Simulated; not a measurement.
# WO3 (P2/m): single point with PBE

Aim: the single point of WO3 with PBE.

Everything below comes from runs of the program. Logs are shortened: lines on timing, memory, paths and dates and some standing lists are left out, and cuts for length are marked.

## (1) The cell of the first run

It takes space group P2/m (No. 10, monoclinic). The conventional cell has a = 7.266 Å, b = 3.899 Å, c = 7.298 Å, α = 90.00°, β = 119.57°, γ = 90.00°. W (site symmetry 2/m) has 6 O at 1.88 to 1.95 Å as nearest neighbours. W (site symmetry 2/m) has 6 O at 1.88 to 1.95 Å as nearest neighbours. W (site symmetry 2/m) has 6 O at 1.88 to 1.95 Å as nearest neighbours. Around O (site symmetry m) lie 2 W at 1.89 to 1.90 Å. O (site symmetry m) is surrounded by 2 W at 1.88 Å. O (site symmetry m) is surrounded by 2 W at 1.88 to 1.89 Å. O (site symmetry 2/m) is surrounded by 2 W at 1.95 Å. O (site symmetry 2/m) has 2 W at 1.95 Å as nearest neighbours.

## (2) Single point, PBE (strained by -1 %)

input.yaml

```yaml
crystal:
  lattice:
    - [7.298, -0.03649, 0.0]
    - [-3.680601267, 6.3384983968, 0.0]
    - [0.0, 0.0, 3.899]
  atoms:
    - { symbol: W, position: [0.0, 0.5, 0.0] }
    - { symbol: W, position: [0.5, 0.5, 0.0] }
    - { symbol: W, position: [0.5, 0.0, 0.0] }
    - { symbol: O, position: [0.424, 0.212, 0.0] }
    - { symbol: O, position: [0.212, 0.788, 0.0] }
    - { symbol: O, position: [0.788, 0.576, 0.0] }
    - { symbol: O, position: [0.576, 0.788, 0.0] }
    - { symbol: O, position: [0.788, 0.212, 0.0] }
    - { symbol: O, position: [0.212, 0.424, 0.0] }
    - { symbol: O, position: [0.0, 0.5, 0.5] }
    - { symbol: O, position: [0.5, 0.5, 0.5] }
    - { symbol: O, position: [0.5, 0.0, 0.5] }
hamiltonian:
  xc: pbe
  pseudopotentials: { kind: paw }
kpoints:
  mp_grid: { grid: [3, 3, 5] }
scf:
  occupations: { method: fermi_dirac, width: 0.05 }
output:
  forces: true
  stress: true
  eigenvalues: true
  write_density: true
  write_potential: true
  elf: true
  volumetric_format: npy
```

Potentials or basis: built-in PAW.

Run with:

```
dft run input.yaml --threads 4 --pin off --max-ram 11264MiB --backend cpu --events-out ev --progress --plain --runs-dir out
```

The log of the run:

```text
Warning: RAYON_NUM_THREADS=4 ignored (pool sized by the plan → 4); use --threads N
Engine: dft, aarch64-unknown-linux-gnu
Pseudopotentials: kind: paw
Pseudopotential: W, paw, valence charge 14, recommended cutoff 420 eV (normal), W.paw
Pseudopotential: O, paw, valence charge 6, recommended cutoff 420 eV (normal), O.paw
Functional definition: PBE
  parameter kappa = 0.804
  parameter beta = 0.06672455060314922
  exchange = pbe_x(kappa = kappa, mu = beta*pi^2/3)
  correlation = pbe_c(beta = beta)
Crystal: 12 atoms, lattice volume = 179.838 Å³
Basis set: ecut = 420 eV, 3501 PW (Γ), exchange–correlation on 100×100×54 points (8 copies of the dense FFT grid, shifted against one another)
Bands: 60, of which v1, the nominal top of the filled ones, is band 48 counted from 1 (47 counted from 0)
Symmetry: 4 space group operations
Space group: P2/m (ITA 10), of the structure as read, at distance tolerance 5.6e-5 Å
k-points: 15 of 45
Non-local potential: W, projectors of the file, l = 0: 3, l = 1: 2, l = 2: 2, l = 3: 1
Non-local potential: O, projectors of the file, l = 0: 2, l = 1: 2, l = 2: 1
PAW form: soft (Blöchl's): semilocal exchange-correlation on the pseudo side does not see the compensation charge
PAW one-centre angular grid: W, 590 points (default); XC on 64 Gauss nodes
PAW one-centre angular grid: O, 110 points (default); XC on 64 Gauss nodes
Initial density: superposition of atomic densities (neutral atoms: chi_scale 0, normalization atom), corrected by the library's trained network
Initial wavefunctions: pseudopotential atomic-orbital guess
Functional: x = pbe(κ = 0.804, μ = 0.2195149727645171), c = pbe(β = 0.06672455060314922)
SCF iter   1: F=—  HF=-36264.440669 eV  |F-HF|=—  |Δ(HF+E_count)|=         —  Δρ=3.00e-3  dr2=7.46e-3  ethr=1.77e-3  ⟨swp⟩=6.2  Hψ=3453  notcnv=0  defer=9
preconditioner: auto → Resta (q_TF=auto, 2.457 Å⁻¹)  ε∞=5.4  [insulator: Δε(μ)=0.688 eV  Ē_g=11.233 eV  σ=0.050 eV  W_gap=1.00  n_scr=44 (ndim 8)  ℏωp=23.5 eV  f_vac=0.256  D(μ)=0.01/eV (n_scr^D=0)  ε∞_Penn≈5.4  vacuum switching on, ρ_ref=9.2e-3 e/Å³]
SCF iter   2: F=—  HF=-36264.441513 eV  |F-HF|=—  |Δ(HF+E_count)|=   8.44e-4  Δρ=1.58e-3  dr2=1.61e-3  ethr=7.77e-6  ⟨swp⟩=2.1  Hψ=1727  notcnv=0  defer=37
SCF iter   3: F=—  HF=-36264.441889 eV  |F-HF|=—  |Δ(HF+E_count)|=   3.75e-4  Δρ=7.88e-4  dr2=4.33e-4  ethr=1.68e-6  ⟨swp⟩=2.0  Hψ=1300  notcnv=0  defer=37
SCF iter   4: F=—  HF=-36264.442100 eV  |F-HF|=—  |Δ(HF+E_count)|=   2.11e-4  Δρ=9.90e-5  dr2=1.50e-5  ethr=4.51e-7  ⟨swp⟩=2.0  Hψ=1199  notcnv=0  defer=37
SCF iter   5: F=—  HF=-36264.441132 eV  |F-HF|=—  |Δ(HF+E_count)|=   9.68e-4  Δρ=5.45e-5  dr2=6.05e-6  ethr=1.57e-8  ⟨swp⟩=2.4  Hψ=1446  notcnv=0  defer=37
SCF iter   6: F=—  HF=-36264.441135 eV  |F-HF|=—  |Δ(HF+E_count)|=   2.73e-6  Δρ=4.30e-5  dr2=3.81e-6  ethr=6.30e-9  ⟨swp⟩=2.0  Hψ=1390  notcnv=0  defer=37
SCF iter   7: F=—  HF=-36264.441134 eV  |F-HF|=—  |Δ(HF+E_count)|=   2.74e-7  Δρ=1.46e-5  dr2=2.93e-7  ethr=3.97e-9  ⟨swp⟩=2.0  Hψ=1323  notcnv=0  defer=37
SCF iter   8: F=-36264.441134 eV  HF=-36264.441134 eV  |F-HF|=5.48e-8  |Δ(HF+E_count)|=   9.30e-8  Δρ=6.23e-6  dr2=8.43e-8  ethr=1.04e-10  ⟨swp⟩=16.6  Hψ=6890  notcnv=0
SCF 1 converged in 8 iterations: F = -36264.441134 eV  dr2 = 8.43e-8
WARN: The output density's exchange-correlation potential varies sharply where the density is thin. Do not read a vacuum level from v_tot or v_xc, or from such a field of the output density. On a cell that repeats whose density bears no net charge and no dipole along the vacuum's axis use v_es (v_loc + v_h of the components); under efield.dipole_correction with no amplitude use v_es + v_field, which holds any external_charges[].barrier, or the levels of the report's work_function block, which leave it out; under a non-zero efield.amplitude the vacuum is tilted and has no level; on a cell that repeats and bears such a dipole with no correction it is tilted too, and efield.dipole_correction with no amplitude gives each side of its ramp a level where efield: is served; in a cell that repeats whose density bears a net charge (total_charge, or a fill off its count) it is curved and has none; of a slab under crystal.periodic whose density bears no net charge use v_es, which has a level on each side, short of where the two are joined; of another it falls or rises all the way out and has none; of a slab beside external_charges read slab_vacuum_level instead, which it has where they leave it neutral. The grid or the basis barely resolves most such structure, and the values can differ between equally converged runs; as a rule a tighter scf.convergence.dr2_threshold does not remove it. Where the density itself ripples (under the LDA too) a higher basis.ecutwfc lessens it. The files hold the spikes' plane waves up to the density's cutoff. Files: v_tot_of_output_density and the like, and their columns of v_z.tsv (output.write_potential); v_xc_of_output_density and the like, and their columns of v_comp_z.tsv (output.write_potential_components). Measured: with its Gaussian average of σ = 0.25 Å subtracted twice, the exchange-correlation potential is over 0.1 eV at 454 of the grid points where the equally averaged density (valence and model cores) is under 1e-3 e/Å³, and 2.37 eV at the most among them, at an averaged density of 2.6e-4 e/Å³. The input density's (outcome.potential() and, of a run that writes arrays, v_tot and v_xc) is over 0.1 eV, so measured, at 450 points of its own thin density, 2.39 eV at the most. See output.write_potential in the manual, Limitations
SCF converged after 8 iterations
Free energy (F): -36264.441134 eV
Harris-Foulkes:  -36264.441134 eV  (|F-HF|=5.48e-8)
Internal energy: -36264.440945 eV  (E = F + TS)
E sigma→0 (E₀):  -36264.441040 eV
Entropy (-TS):   -0.000189 eV (-0.016 meV/atom)
Fermi energy:    5.291724 eV
--- Per-component energies (eV) ---
  E_band       = -1158.615842
  E_kinetic    = 2911.106016
  E_local      = -10050.819805  (includes V_loc(G=0)·N_el)
  E_nonlocal   = 422.738579
  E_hartree    = 3900.308473
  E_xc         = -1456.077712
  E_vxc        = -1551.281198  (∫ρ·V_xc dr)
  E_paw        = -27106.346689  (= ΣΔE_a)
  E_vpaw       = -690.989827  (= ΣTr[D̂ρ^β])
  E_aug_tail   = 0.022054  (compensation charges beyond the density's cutoff)
  E_ewald      = -4885.371861
  E_smearing   = -0.000189  (= −TS)
  E_closure    = -0.000000  (closes the sum)
  Σ components = -36264.441134   (vs F -36264.441134, Δ=0.00e0)
--- Forces (eV/Å), atoms counted from 1 ---
  atom   1  W      0.00000000     0.00000000     0.00000000
  atom   2  W      0.00000000     0.00000000     0.00000000
  atom   3  W      0.00000000     0.00000000     0.00000000
  atom   4  O      0.02439156    -0.12022582     0.00000000
  atom   5  O     -0.16905983    -0.04801942     0.00000000
  atom   6  O      0.24219255     0.07786174     0.00000000
  atom   7  O     -0.02439156     0.12022582     0.00000000
  atom   8  O      0.16905983     0.04801942     0.00000000
  atom   9  O     -0.24219255    -0.07786174     0.00000000
  atom  10  O      0.00000000     0.00000000     0.00000000
  atom  11  O      0.00000000     0.00000000     0.00000000
  atom  12  O      0.00000000     0.00000000     0.00000000
  max |Σ_I F_I| component: 2.78e-17 eV/Å
--- Stress (GPa, compression-positive) ---
        9.357843       1.830691       0.000000
        1.830691       9.364329       0.000000
        0.000000       0.000000      -8.847521
  P = ⅓ Tr σ = 3.2915 GPa (32.915 kbar)
--- Band table (eV; the first three rows and the last of 15) ---
  k-point 0: bands = ["-69.8502", "-69.8267", "-69.8042", "-34.1998", "-34.1695", "-34.1369", "-34.0891", "-34.0507", "-34.0218", "-33.9934", "-33.9685", "-33.9449", "-13.6444", "-13.1696", "-13.0638", "-12.4123", "-12.3879", "-12.3535", "-11.6379", "-11.5683", "-11.5064", "-2.2459", "-2.0706", "-1.9564", "-0.8441", "1.0354", "1.2153", "1.3354", "1.7288", "2.0701", "2.1411", "2.1910", "2.2260", "2.3384", "2.4803", "2.5067", "2.5183", "3.3571", "3.3754", "3.5042", "3.6228", "3.7129", "3.7255", "3.7668", "3.9242", "4.0682", "4.1072", "4.1220", "5.6052", "5.7140", "5.7273", "7.3950", "7.4522", "9.0739", "9.1548", "9.2120", "9.3446", "10.8205", "10.8924", "10.8961"]
  k-point 1: bands = ["-69.8502", "-69.8267", "-69.8041", "-34.1988", "-34.1686", "-34.1360", "-34.0883", "-34.0499", "-34.0209", "-34.0118", "-33.9869", "-33.9633", "-13.5844", "-13.1406", "-13.0289", "-12.0718", "-12.0390", "-12.0142", "-11.6281", "-11.5590", "-11.4972", "-2.2428", "-2.0677", "-1.9535", "-0.8201", "0.2531", "0.5035", "0.6062", "0.6995", "1.0097", "1.0299", "2.0470", "2.1705", "2.1997", "2.3609", "2.4478", "2.5024", "2.9641", "3.1091", "3.1483", "3.1585", "3.3596", "3.4338", "3.6624", "3.7296", "4.1075", "4.1501", "4.1861", "6.9846", "7.0544", "7.0694", "7.4062", "7.4646", "9.3662", "9.4403", "9.4912", "9.6939", "11.9606", "12.0194", "12.1153"]
  k-point 2: bands = ["-69.8501", "-69.8266", "-69.8040", "-34.1972", "-34.1670", "-34.1345", "-34.0869", "-34.0485", "-34.0413", "-34.0195", "-34.0164", "-33.9927", "-13.5175", "-13.1126", "-12.9984", "-11.6121", "-11.5438", "-11.4820", "-11.4093", "-11.3419", "-11.3149", "-2.2400", "-2.0786", "-1.9663", "-1.2342", "-1.1110", "-1.0835", "-0.7776", "-0.4771", "-0.2013", "-0.1062", "1.9195", "2.0330", "2.0352", "2.3773", "2.4384", "2.4452", "2.5041", "2.5197", "2.5409", "2.5794", "3.1435", "3.2222", "3.6639", "3.7400", "4.8128", "4.8824", "4.9134", "7.4204", "7.4795", "8.5173", "8.5650", "8.5821", "9.8106", "10.0860", "10.1364", "10.1745", "12.3653", "12.4931", "13.1984"]
  k-point 14: bands = ["-69.8501", "-69.8266", "-69.8040", "-34.1958", "-34.1420", "-34.1124", "-34.0932", "-34.0643", "-34.0471", "-34.0412", "-34.0162", "-33.9931", "-13.3849", "-12.8857", "-12.6797", "-12.0696", "-11.9282", "-11.5887", "-11.3989", "-11.3393", "-11.3221", "-2.1988", "-1.2837", "-1.2420", "-1.2166", "-0.9917", "-0.7842", "-0.4019", "-0.3582", "0.0339", "0.2230", "0.9098", "0.9386", "1.0110", "1.1864", "1.4478", "2.0010", "2.3327", "2.6647", "2.8424", "3.0937", "3.7521", "3.8856", "3.9835", "4.0632", "4.6663", "4.7375", "4.8407", "7.6459", "8.1694", "8.5372", "8.8023", "8.8498", "9.4878", "9.5742", "9.6476", "10.1539", "12.7417", "13.3497", "13.7332"]
```

Wall time 4.5 s (4 threads of Arm Neoverse V1, shared host); peak memory 0.6 GiB.

What came out:

```
Free energy            : -36264.4411 eV
Pressure               : 3.3 GPa
Largest force          : 0.254 eV/Å
Band gap on the k mesh : 0.69 eV, indirect (least direct gap 1.48 eV)
```

Forces in eV/Å, atoms in the order of the input:
```
W    0.000  0.000  0.000
W    0.000  0.000  0.000
W    0.000  0.000  0.000
O    0.024 -0.120  0.000
O   -0.169 -0.048  0.000
O    0.242  0.078  0.000
O   -0.024  0.120  0.000
O    0.169  0.048  0.000
O   -0.242 -0.078  0.000
O    0.000  0.000  0.000
O    0.000  0.000  0.000
O    0.000  0.000  0.000
```

Caveat: odd divisions of the mesh miss points on the zone boundary, where band edges often lie, so the gap on the mesh can be too wide; the pressure holds a Pulay correction of +0.6 GPa for the finite cutoff; spin-orbit coupling is left out, which moves the levels of the heavy elements.
